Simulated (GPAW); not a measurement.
# Sr3SnO (Pm-3m) in GPAW: a series of runs, part 2 of 2

GPAW 26.7.0. The steps go on from the part before.

**3. Equation of state, PBE+D3**

Contents of run.py:

```python
from ase import Atoms
from ase.calculators.mixing import SumCalculator
from ase.eos import EquationOfState
from ase.io import Trajectory
from ase.units import GPa
from dftd3.ase import DFTD3
from gpaw import GPAW, PW

atoms = Atoms(['Sn', 'Sr', 'Sr', 'Sr', 'O'],
              cell=[[5.12, 0.0, 0.0],
                    [0.0, 5.12, 0.0],
                    [0.0, 0.0, 5.12]],
              scaled_positions=[[0.0, 0.0, 0.0],
                                [0.5, 0.5, 0.0],
                                [0.5, 0.0, 0.5],
                                [0.0, 0.5, 0.5],
                                [0.5, 0.5, 0.5]],
              pbc=True)

traj = Trajectory('eos.traj', 'w')
volumes, energies = [], []
for x in [0.94, 0.96, 0.98, 1.0, 1.02, 1.04, 1.06]:
    a = atoms.copy()
    a.set_cell(atoms.cell * x**(1 / 3), scale_atoms=True)
    calc = GPAW(mode=PW(800),
                xc='PBE',
                kpts={'size': (4, 4, 4), 'gamma': True},
                occupations={'name': 'fermi-dirac', 'width': 0.05},
                nbands=41,
                convergence={'density': 1e-05, 'energy': 1e-05},
                maxiter=150,
                txt=f'eos-{x:.2f}.txt')
    a.calc = SumCalculator([calc, DFTD3(method='pbe', damping='d3zero')])
    energies.append(a.get_potential_energy())
    volumes.append(a.get_volume())
    p = -a.get_stress()[:3].mean() / GPa
    calc.write(f'eos-{x:.2f}.gpw')
    traj.write(a)
    print(f'{x:.2f} {volumes[-1]:10.4f} A^3 {energies[-1]:14.6f} eV {p:9.3f} GPa', flush=True)

v0, e0, B = EquationOfState(volumes, energies, eos='birchmurnaghan').fit()
print(f'V0 = {v0:.4f} A^3, E0 = {e0:.6f} eV, B0 = {B / GPa:.2f} GPa')
```

Potentials or basis: GPAW PAW data sets (gpaw-data 1.2.1), pw.

Command:

```bash
$ OMP_NUM_THREADS=1 python run.py
```

Log:

```text
__  _  _
 | _ |_)|_||  |
 |__||  | ||/\| - 26.7.0

Input parameters:
  mode=PW(ecut=800.0),
  convergence={'density': 1e-05, 'energy': 1e-05},
  kpts=MonkhorstPack(size=(4, 4, 4), gamma=True),
  maxiter=150,
  nbands=41,
  occupations=Occupations(name='fermi-dirac', width=0.05),
  xc=XC(name='PBE')

Diagonalizing LCAO Hamiltonian
Converting LCAO to pw mode
    .-----------.
   /|           |
  / |           |
 *  |           |
 | Sr    O      |
 |  |           |
 |  .--Sr-------.
 | /     Sr    /
 |/           /
 Sn----------*

Atoms  # Å, Bohr magnetons
|   | symbol |        x |        y |        z |    initial magnetic moments |
|---|--------|----------|----------|----------|-----------------------------|
| 0 |     Sn | 0.000000 | 0.000000 | 0.000000 | ( 0.0000,  0.0000,  0.0000) |
[... 224 lines left out ...]
|iter:   4| |  -21.558688 | -2.72 | -1.51 |
|iter:   5| |  -21.569865 | -3.11 | -1.75 |
|iter:   6| |  -21.574102 | -3.88 | -2.23 |
|iter:   7| |  -21.573976 | -5.05 | -3.00 |
|iter:   8| |  -21.573995c| -5.88 | -3.48 |
|iter:   9| |  -21.573994c| -7.15 | -4.09 |
|iter:  10| |  -21.573994c| -7.72c| -4.82 |
|iter:  11| |  -21.573994c| -8.04c| -5.35c|

Converged in 11 steps
Energy contributions relative to reference atoms: (reference = -429541.855632)

Energy contributions:
  Kinetic:          32.080835
  Coulomb:         -20.879711
  Zero:             -0.580257
  External:          0.000000
  Xc:              -32.193126
  Entropy:          -0.003469
  Spinorbit:         0.000000
  ----------------------------
  Free energy:     -21.575728
  Extrapolated:    -21.573994

dipole moment: (-36.634761, -36.634761, -36.634761)  # |e|*Ang

Fermi level: 7.389
Eigenvalues  # (at kpt = [0.000, 0.000, 0.000])
| band index |      eig [eV] | occ [0-2] |
|------------|---------------|-----------|
|          0 |       -28.461 |     2.000 |
|        ... |               |           |
|         16 |       -10.163 |     2.000 |
|         17 |       -10.163 |     2.000 |
|         18 |        -0.071 |     2.000 |
|         19 |         3.731 |     2.000 |
|         20 |         3.731 |     2.000 |
|         21 |         3.731 |     2.000 |
[... 8 lines left out ...]
|         30 |         9.175 |     0.000 |
|         31 |        11.494 |     0.000 |
|        ... |               |           |
|         40 |        15.574 |     0.000 |

No gap
No difference between direct/indirect transitions

Stress tensor  # eV/Ang^3
|         x |         y |         z |
|-----------|-----------|-----------|
| -0.032899 |  0.000000 |  0.000000 |
|  0.000000 | -0.032899 |  0.000000 |
|  0.000000 |  0.000000 | -0.032899 |

# Writing to eos-0.94.gpw (mode='')
```

Results:

| Quantity | Value |
| --- | --- |
| Equilibrium volume | 26.97 Å³/atom |
| Bulk modulus | 47 GPa |
| Pressure derivative of the bulk modulus | 4.5 |

Energy against volume, from the lowest point:
| volume (Å³/atom) | energy (meV/atom) |
| --- | --- |
| 25.233 | 18.35 |
| 25.770 | 8.37 |
| 26.307 | 2.40 |
| 26.844 | 0.00 |
| 27.380 | 0.81 |
| 27.917 | 4.51 |
| 28.454 | 10.76 |

Zero-point motion and thermal expansion aren't in these numbers.

**4. Band structure, LDA**

Contents of run.py:

```python
from ase.dft.bandgap import bandgap
from ase.io import read, write
from ase.units import GPa
from gpaw import GPAW, PW, setup_paths

setup_paths.insert(0, '.')

atoms = read('Sr3SnO.xyz')

calc = GPAW(mode=PW(800),
            xc='LDA',
            kpts={'size': (4, 4, 4), 'gamma': True},
            occupations={'name': 'fermi-dirac', 'width': 0.05},
            setups={'O': 'jth', 'Sn': 'jth', 'Sr': 'jth'},
            nbands=-16,
            convergence={'density': 1e-05, 'energy': 1e-05},
            maxiter=150,
            txt='gpaw.txt')
atoms.calc = calc
energy = atoms.get_potential_energy()
forces = atoms.get_forces()
stress = atoms.get_stress()
calc.write('gs.gpw')
write('result.traj', atoms)
print(f'Energy: {energy:.6f} eV')
print('Forces (eV/A):')
print(forces.round(4))
print('Stress (GPa):', (stress / GPa).round(3))
print('Fermi level:', round(calc.get_fermi_level(), 4), 'eV')
print(f'Gap: {bandgap(calc)[0]:.4f} eV, direct: {bandgap(calc, direct=True)[0]:.4f} eV')

path = atoms.cell.bandpath('GXMGRX,MR', npoints=60, eps=1e-4)
bs_calc = calc.fixed_density(kpts=path, symmetry='off', nbands=-35,
                             convergence={'bands': 'CBM+6.0', 'eigenstates': 1e-6}, txt='bands.txt')
bs = bs_calc.band_structure()
bs.write('bs.json')
print(f'Gap on the path: {bandgap(bs_calc)[0]:.4f} eV')
```

Contents of Sr3SnO.xyz:

```xyz
5
Lattice="5.1200000000 0.0000000000 0.0000000000 0.0000000000 5.1200000000 0.0000000000 0.0000000000 0.0000000000 5.1200000000" Properties=species:S:1:pos:R:3 pbc="T T T"
Sn     0.0000000000      0.0000000000      0.0000000000
Sr     2.5600000000      2.5600000000      0.0000000000
Sr     2.5600000000      0.0000000000      2.5600000000
Sr     0.0000000000      2.5600000000      2.5600000000
O      2.5600000000      2.5600000000      2.5600000000
```

Potentials or basis: JTH PAW 2.0, LDA, pw.

Command:

```bash
$ OMP_NUM_THREADS=1 python run.py
```

Results (log left out):

```yaml
Free_energy: -30.8269 eV
Pressure: -2.9 GPa
Band_gap_along_the_path: none (metal or under the smearing width)
```

Levels at the corners of the path, in eV from the Fermi level:
| point | band 23 | band 24 | band 25 | band 26 | band 27 | band 28 |
| --- | --- | --- | --- | --- | --- | --- |
| Γ | -0.26 | -0.26 | 0.04 | 0.04 | 0.04 | 0.43 |
| X | -2.99 | -0.91 | -0.91 | 0.91 | 1.06 | 2.10 |
| M | -2.04 | -2.04 | -1.21 | 1.47 | 2.10 | 2.10 |
| Γ | -0.26 | -0.26 | 0.04 | 0.04 | 0.04 | 0.43 |
| R | -1.09 | -1.09 | -1.09 | 0.73 | 0.73 | 0.73 |
| X | -2.99 | -0.91 | -0.91 | 0.91 | 1.06 | 2.10 |
| M | -2.04 | -2.04 | -1.21 | 1.47 | 2.10 | 2.10 |
| R | -1.09 | -1.09 | -1.09 | 0.73 | 0.73 | 0.73 |

Caveat: the program truncates these outside data sets; spin-orbit coupling is left out, which moves the levels of the heavy elements.

**5. Equation of state, PW91+D4**

Contents of run.py:

```python
from ase.calculators.mixing import SumCalculator
from ase.eos import EquationOfState
from ase.io import Trajectory, read
from ase.units import GPa
from dftd4.ase import DFTD4
from gpaw import GPAW, PW, setup_paths

setup_paths.insert(0, '.')

atoms = read('Sr3SnO.cif')

traj = Trajectory('eos.traj', 'w')
volumes, energies = [], []
for x in [0.94, 0.96, 0.98, 1.0, 1.02, 1.04, 1.06]:
    a = atoms.copy()
    a.set_cell(atoms.cell * x**(1 / 3), scale_atoms=True)
    calc = GPAW(mode=PW(800),
                xc='GGA_X_PW91+GGA_C_PW91',
                kpts={'size': (4, 4, 4), 'gamma': True},
                occupations={'name': 'fermi-dirac', 'width': 0.05},
                nbands=41,
                convergence={'density': 1e-05, 'energy': 1e-05},
                maxiter=150,
                txt=f'eos-{x:.2f}.txt')
    a.calc = SumCalculator([calc, DFTD4(method='pw91')])
    energies.append(a.get_potential_energy())
    volumes.append(a.get_volume())
    p = -a.get_stress()[:3].mean() / GPa
    calc.write(f'eos-{x:.2f}.gpw')
    traj.write(a)
    print(f'{x:.2f} {volumes[-1]:10.4f} A^3 {energies[-1]:14.6f} eV {p:9.3f} GPa', flush=True)

v0, e0, B = EquationOfState(volumes, energies, eos='birchmurnaghan').fit()
print(f'V0 = {v0:.4f} A^3, E0 = {e0:.6f} eV, B0 = {B / GPa:.2f} GPa')
```

Contents of Sr3SnO.cif:

```cif
data_Sr3SnO
_cell_length_a 5.12000000
_cell_length_b 5.12000000
_cell_length_c 5.12000000
_cell_angle_alpha 90.00000000
_cell_angle_beta 90.00000000
_cell_angle_gamma 90.00000000
_space_group_name_H-M_alt 'Pm-3m'
_space_group_name_Hall '-P 4 2 3'
_space_group_IT_number 221
loop_
_space_group_symop_operation_xyz
'x,y,z'
'-x,-y,-z'
'-y,x,z'
'y,-x,-z'
'-x,-y,z'
'x,y,-z'
'y,-x,z'
'-y,x,-z'
'x,-y,-z'
'-x,y,z'
'-y,-x,-z'
'y,x,z'
'-x,y,-z'
'x,-y,z'
'y,x,-z'
'-y,-x,z'
'z,x,y'
'-z,-x,-y'
'z,-y,x'
'-z,y,-x'
'z,-x,-y'
'-z,x,y'
'z,y,-x'
'-z,-y,x'
'-z,x,-y'
'z,-x,y'
'-z,-y,-x'
'z,y,x'
'-z,-x,y'
'z,x,-y'
'-z,y,x'
'z,-y,-x'
'y,z,x'
'-y,-z,-x'
'x,z,-y'
'-x,-z,y'
'-y,z,-x'
'y,-z,x'
'-x,z,y'
'x,-z,-y'
'-y,-z,x'
'y,z,-x'
'-x,-z,-y'
'x,z,y'
'y,-z,-x'
'-y,z,x'
'x,-z,y'
'-x,z,-y'
loop_
_atom_site_label
_atom_site_type_symbol
_atom_site_symmetry_multiplicity
_atom_site_Wyckoff_symbol
_atom_site_fract_x
_atom_site_fract_y
_atom_site_fract_z
_atom_site_occupancy
Sn1 Sn 1 a 0.0000000000 0.0000000000 0.0000000000 1
Sr1 Sr 3 c 0.5000000000 0.5000000000 0.0000000000 1
O1 O 1 b 0.5000000000 0.5000000000 0.5000000000 1
```

Potentials or basis: PAW data sets generated in the run's folder for this functional, pw.

Command:

```bash
$ gpaw-setup -f GGA_X_PW91+GGA_C_PW91 O Sn Sr
$ OMP_NUM_THREADS=1 python run.py
```

It converged, with:

| Quantity | Value |
| --- | --- |
| Equilibrium volume | 27.10 Å³/atom |
| Bulk modulus | 47 GPa |
| Pressure derivative of the bulk modulus | 4.4 |

Energy against volume, from the lowest point:
| volume (Å³/atom) | energy (meV/atom) |
| --- | --- |
| 25.233 | 20.95 |
| 25.770 | 10.04 |
| 26.307 | 3.20 |
| 26.844 | 0.00 |
| 27.380 | 0.08 |
| 27.917 | 3.10 |
| 28.454 | 8.74 |

Zero-point motion and thermal expansion aren't in these numbers.

**6. The runs side by side**

| task | level | potentials or basis | band path | band points | data set | V0 of scaled cells (Å³/atom) | B0 (GPa) |
| --- | --- | --- | --- | --- | --- | --- | --- |
| equation of state | vdW-DF | GPAW PAW data sets (gpaw-data 1.2.1), pw | - | - | - | - | - |
| equation of state | PBE+D3 | GPAW PAW data sets (gpaw-data 1.2.1), pw | - | - | - | 26.97 | 47 |
| band structure | LDA | JTH PAW 2.0, LDA, pw | GXMGRX,MR | 60 | O jth, Sn jth, Sr jth | - | - |
| equation of state | PW91+D4 | PAW data sets generated in the run's folder for this functional, pw | - | - | - | 27.10 | 47 |

Alike in all rows: no spin polarisation; cell as given; k mesh 4 × 4 × 4; cutoff (eV) 800; smearing fermi-dirac 0.05 eV.

Caveats: the minimum lies near or beyond the end of the volumes run (some runs); the PAW data sets were made with another functional, which shifts forces and pressure a little (some runs); the program truncates these outside data sets (some runs); spin-orbit coupling is left out, which moves the levels of the heavy elements (some runs).

Total energies depend on the potentials used, so only differences within one code and one set of settings carry meaning.
